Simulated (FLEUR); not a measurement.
# ZrS2 (P-3m1) in FLEUR: a series of runs

The runs below take ZrS2 through band structure, with PBEsol, r2SCAN.

All numbers are computed with FLEUR MaX-R8.1 (later development tree); they aren't measurements. Logs are shortened: lines on timing, memory, paths and dates and some standing lists are left out, and cuts for length are marked.

**Measured values to compare with.**

“Stress-Tuned Optical Transitions in Layered 1T-MX2 (M= Hf, Zr, Sn; X= S, Se) Crystals”, 2022, arxiv:2210.12074 quotes, for a bulk crystal of ZrS2: band gap 1.68 eV (indirect).

How close the calculation comes is told below.

## 1. The structure

The structure is trigonal, space group P-3m1 (No. 164). The conventional cell has a = 3.691 Å, b = 3.691 Å, c = 6.041 Å, α = 90.00°, β = 90.00°, γ = 120.00°. Zr (site symmetry -3m) is surrounded by 6 S at 2.57 Å. Around S (site symmetry 3m) lie 3 Zr at 2.57 Å.

The cell is a database's computed one.

## 2. Band structure, PBEsol

inp.xml

```xml
<?xml version="1.0" encoding="UTF-8" standalone="no"?>
<fleurInput fleurInputVersion="0.39">
   <comment>
      ZrS2                                                                                                
   </comment>
   <calculationSetup>
      <cutoffs Kmax="5.08" Gmax="15.7" GmaxXC="15.7" numbands="0"/>
      <scfLoop itmax="60" minDistance="0.00001" maxIterBroyd="15" imix="Anderson" alpha="0.05" precondParam="0.0" spinf="2.0" sdNocoIR="T"/>
      <coreElectrons ctail="T" frcor="F" kcrel="0" coretail_lmax="0"/>
      <xcFunctional name="PBEs" relativisticCorrections="F"/>
      <magnetism jspins="1"/>
      <soc l_soc="F" theta="0.0" phi="0.0" spav="F"/>
      <expertModes spex="0" secvar="F"/>
      <geometryOptimization l_f="F" forcealpha="1.0" forcemix="BFGS" epsdisp="0.00001" epsforce="0.00001"/>
      <ldaU l_linMix="F" mixParam="0.05" spinf="1.0"/>
   </calculationSetup>
   <cell>
      <bzIntegration valenceElectrons="24.0" mode="hist" fermiSmearingEnergy="0.00183747">
         <kPointListSelection listName="default-1"/>
         <!-- k-points included here -->
         <xi:include xmlns:xi="http://www.w3.org/2001/XInclude" href="kpts.xml"> </xi:include>
      </bzIntegration>
      <!-- symmetry operations included here -->
      <xi:include xmlns:xi="http://www.w3.org/2001/XInclude" href="sym.xml"> </xi:include>
      <bulkLattice scale="1.0">
         <bravaisMatrix>
[... 32 lines left out ...]
         <energyParameters s="3" p="3" d="3" f="4"/>
         <lo type="SCLO" l="0" n="3" eDeriv="2"/>
         <lo type="SCLO" l="1" n="3" eDeriv="2"/>
         <lo type="SCLO" l="2" n="3" eDeriv="2"/>
         <lo type="SCLO" l="3" n="4" eDeriv="2"/>
      </species>
   </atomSpecies>
   <atomGroups>
      <atomGroup species="Zirconium (Zr)">
         <relPos label="                   1">.0000000000 .0000000000 .0000000000</relPos>
         <force calculate="T" relaxXYZ="TTT"/>
      </atomGroup>
      <atomGroup species="Sulfur (S)">
         <relPos label="                   2">1.000/3.000 -1.000/3.000 .2379099700</relPos>
         <relPos label="                   3">-1.000/3.000 1.000/3.000 -.2379099700</relPos>
         <force calculate="T" relaxXYZ="TTT"/>
      </atomGroup>
   </atomGroups>
   <output dos="F" band="F" slice="F">
      <checks vchk="F" cdinf="F"/>
      <bandDOS minEnergy="-.5*Htr" maxEnergy="0.5*Htr" sigma="0.015" storeEVData="T"/>
      <vacuumDOS vacdos="F" integ="F" star="F" nstars="0" locx1="0.0" locy1="0.0" locx2="0.0" locy2="0.0" nstm="0" tworkf="0.0"/>
      <unfoldingBand unfoldBand="F" supercellX="1" supercellY="1" supercellZ="1"/>
      <plotting iplot="0" polar="F">
         <plot TwoD="T" vec1="  1.0  0.0  0.0" vec2="  0.0  1.0  0.0" vec3="  0.0  0.0  1.0" zero="  0.0  0.0  0.0" file="plot"/>
      </plotting>
      <chargeDensitySlicing numkpt="0" minEigenval="0.0" maxEigenval="0.0" nnne="0" pallst="F"/>
      <specialOutput eonly="F"/>
      <moessbauerParams electricFieldGradient="T" isomerShift="T" coreHyperfine="T" valenceHyperfine="T"/>
      <magneticCircularDichroism mcd="F" energyLo="-10.0" energyUp="0.0"/>
   </output>
  <!-- We include the file relax.xml here to enable relaxations (see documentation) -->
  <xi:include xmlns:xi="http://www.w3.org/2001/XInclude" href="relax.xml"> <xi:fallback/> </xi:include>
</fleurInput>
```

crystal.txt

```
ZrS2
&input cartesian=F /
3.6913825498  0.0000000000  0.0000000000
-1.8456912749  3.1968310632  0.0000000000
0.0000000000  0.0000000000  6.0410770100
1.8897261246
1.0 1.0 1.0

3
40 0.0000000000  0.0000000000  0.0000000000
16 0.3333333333  0.6666666667  0.2379099700
16 0.6666666667  0.3333333333  0.7620900300

&kpt div1=8 div2=8 div3=5 gamma=T /
```

inp.xml (bands)

```
<?xml version="1.0" encoding="UTF-8" standalone="no"?>
<fleurInput fleurInputVersion="0.39">
   <comment>
      ZrS2                                                                                                
   </comment>
   <calculationSetup>
      <cutoffs Kmax="5.08" Gmax="15.7" GmaxXC="15.7" numbands="0"/>
      <scfLoop itmax="60" minDistance="0.00001" maxIterBroyd="15" imix="Anderson" alpha="0.05" precondParam="0.0" spinf="2.0" sdNocoIR="T"/>
      <coreElectrons ctail="T" frcor="F" kcrel="0" coretail_lmax="0"/>
      <xcFunctional name="PBEs" relativisticCorrections="F"/>
      <magnetism jspins="1"/>
      <soc l_soc="F" theta="0.0" phi="0.0" spav="F"/>
      <expertModes spex="0" secvar="F"/>
      <geometryOptimization l_f="F" forcealpha="1.0" forcemix="BFGS" epsdisp="0.00001" epsforce="0.00001"/>
      <ldaU l_linMix="F" mixParam="0.05" spinf="1.0"/>
   </calculationSetup>
   <cell>
      <bzIntegration valenceElectrons="24.0" mode="hist" fermiSmearingEnergy="0.00183747">
         <kPointListSelection listName="path-1"/>
         <!-- k-points included here -->
         <xi:include xmlns:xi="http://www.w3.org/2001/XInclude" href="kpts.xml"> </xi:include>
      </bzIntegration>
      <!-- symmetry operations included here -->
      <xi:include xmlns:xi="http://www.w3.org/2001/XInclude" href="sym.xml"> </xi:include>
      <bulkLattice scale="1.0">
         <bravaisMatrix>
[... 31 lines left out ...]
         </electronConfig>
         <energyParameters s="3" p="3" d="3" f="4"/>
         <lo type="SCLO" l="0" n="3" eDeriv="2"/>
         <lo type="SCLO" l="1" n="3" eDeriv="2"/>
         <lo type="SCLO" l="2" n="3" eDeriv="2"/>
         <lo type="SCLO" l="3" n="4" eDeriv="2"/>
      </species>
   </atomSpecies>
   <atomGroups>
      <atomGroup species="Zirconium (Zr)">
         <relPos label="                   1">.0000000000 .0000000000 .0000000000</relPos>
         <force calculate="T" relaxXYZ="TTT"/>
      </atomGroup>
      <atomGroup species="Sulfur (S)">
         <relPos label="                   2">1.000/3.000 -1.000/3.000 .2379099700</relPos>
         <relPos label="                   3">-1.000/3.000 1.000/3.000 -.2379099700</relPos>
         <force calculate="T" relaxXYZ="TTT"/>
      </atomGroup>
   </atomGroups>
   <output dos="F" band="T" slice="F">
      <checks vchk="F" cdinf="F"/>
      <bandDOS minEnergy="-.5*Htr" maxEnergy="0.5*Htr" sigma="0.015" storeEVData="T"/>
      <vacuumDOS vacdos="F" integ="F" star="F" nstars="0" locx1="0.0" locy1="0.0" locx2="0.0" locy2="0.0" nstm="0" tworkf="0.0"/>
      <unfoldingBand unfoldBand="F" supercellX="1" supercellY="1" supercellZ="1"/>
      <plotting iplot="0" polar="F">
         <plot TwoD="T" vec1="  1.0  0.0  0.0" vec2="  0.0  1.0  0.0" vec3="  0.0  0.0  1.0" zero="  0.0  0.0  0.0" file="plot"/>
      </plotting>
      <chargeDensitySlicing numkpt="0" minEigenval="0.0" maxEigenval="0.0" nnne="0" pallst="F"/>
      <specialOutput eonly="F"/>
      <moessbauerParams electricFieldGradient="T" isomerShift="T" coreHyperfine="T" valenceHyperfine="T"/>
      <magneticCircularDichroism mcd="F" energyLo="-10.0" energyUp="0.0"/>
   </output>
  <!-- We include the file relax.xml here to enable relaxations (see documentation) -->
  <xi:include xmlns:xi="http://www.w3.org/2001/XInclude" href="relax.xml"> <xi:fallback/> </xi:include>
</fleurInput>
```

Potentials or basis: all-electron, FLAPW.

Launch:

```sh
inpgen -f crystal.txt -profile fastHighL
# inp.xml edited to the form shown
mpirun -n 4 fleur_MPI -pe_per_kpt 1
mpirun -n 4 fleur_MPI -pe_per_kpt 1   # second run, on inp.xml (bands)
```

What it wrote:

```text
Welcome to FLEUR        (www.flapw.de)
      MaX-Release 8.1          (www.max-centre.eu)

 ========== k-point set info ==========
 Selected k-point list: default-1
 k-point list type: mesh
 8 x 8 x 5
 Number of k points: 40

 ------------Calculation Setup---------------------------
 Number of MPI-tasks      :            4
 Number of PE/node        :            4
 Number of OMP-threads    :            1
 Using exactly            1  PE per kpt
 k-points in parallel     :            4
 pe's per k-point         :            1
 Using exactly            1  PE per kpt
 Using exactly            1  PE per kpt
 No of k-point loops      :           10
 Using exactly            1  PE per kpt
 Eigenvalue solver        :       lapack
 Number of basis functions:         1204
 Approximate size of matrices (H+S) per k-point:         0.022 GB
 --------------------------------------------------------
 Iteration:     1   Distance:       8.84874208 me/bohr^3
 Iteration:     2   Distance:       7.92128236 me/bohr^3
 Iteration:     3   Distance:       3.67797170 me/bohr^3
 Iteration:     4   Distance:       3.73116105 me/bohr^3
 Iteration:     5   Distance:       1.92486086 me/bohr^3
 Iteration:     6   Distance:       0.66210009 me/bohr^3
 Iteration:     7   Distance:       0.58141021 me/bohr^3
 Iteration:     8   Distance:       0.05135436 me/bohr^3
 Iteration:     9   Distance:       0.05159290 me/bohr^3
 Iteration:    10   Distance:       0.00816746 me/bohr^3
 Iteration:    11   Distance:       0.00153167 me/bohr^3
 Iteration:    12   Distance:       0.00079491 me/bohr^3
 Iteration:    13   Distance:       0.00019731 me/bohr^3
 Iteration:    14   Distance:       0.00024619 me/bohr^3
 Iteration:    15   Distance:       0.00002264 me/bohr^3
 Iteration:    16   Distance:       0.00002126 me/bohr^3
 Iteration:    17   Distance:       0.00000902 me/bohr^3

 ********************************************************************
 Run finished successfully
 Stop message:
   all done
 ********************************************************************
```

Wall time 69 s (4 MPI ranks of Intel Xeon 6975P-C (Granite Rapids), shared host).

Results:

```yaml
Free_energy: -119580.2759 eV
Band_gap_on_the_k_mesh: 0.98 eV, indirect (least direct gap 1.58 eV)
Band_gap_along_the_path: 0.96 eV, indirect (least direct gap 1.58 eV)
Valence_electrons_inside_the_program's_atomic_spheres: Zr 9.80; S 3.67 (radii Zr 2.57, S 1.93 bohr)
```

Levels at the corners of the path, in eV from the valence-band top:
```csv
point,band 9,band 10,band 11,band 12,band 13,band 14,band 15,band 16
Γ,-2.79,-0.09,-0.09,-0.05,1.53,1.53,2.37,4.99
M,-2.46,-2.38,-1.68,-1.18,1.13,3.20,3.46,5.68
K,-3.31,-1.99,-1.99,-1.43,2.13,3.15,3.15,4.96
Γ,-2.79,-0.09,-0.09,-0.05,1.53,1.53,2.37,4.99
A,-2.76,-1.62,-0.19,-0.19,1.50,1.50,2.69,5.29
L,-2.57,-2.22,-0.98,-0.80,0.96,3.20,3.46,5.28
H,-3.08,-1.88,-1.75,-1.75,2.23,2.88,2.88,5.49
A,-2.76,-1.62,-0.19,-0.19,1.50,1.50,2.69,5.29
L,-2.57,-2.22,-0.98,-0.80,0.96,3.20,3.46,5.28
M,-2.46,-2.38,-1.68,-1.18,1.13,3.20,3.46,5.68
K,-3.31,-1.99,-1.99,-1.43,2.13,3.15,3.15,4.96
H,-3.08,-1.88,-1.75,-1.75,2.23,2.88,2.88,5.49
```

Core levels (eV from the Fermi level):
```tsv
atom	levels
1 Zr	1s1/2 -17800.0, 2s1/2 -2461.4, 2p1/2 -2253.1, 2p3/2 -2167.3, 3s1/2 -398.5, 3p1/2 -321.0, 3p3/2 -307.3, 3d3/2 -170.6, 3d5/2 -168.1
2 S	1s1/2 -2394.1, 2s1/2 -204.0, 2p1/2 -149.9, 2p3/2 -148.6
3 S	1s1/2 -2394.1, 2s1/2 -204.0, 2p1/2 -149.9, 2p3/2 -148.6
```

(Part 1 of 2 ends here.)
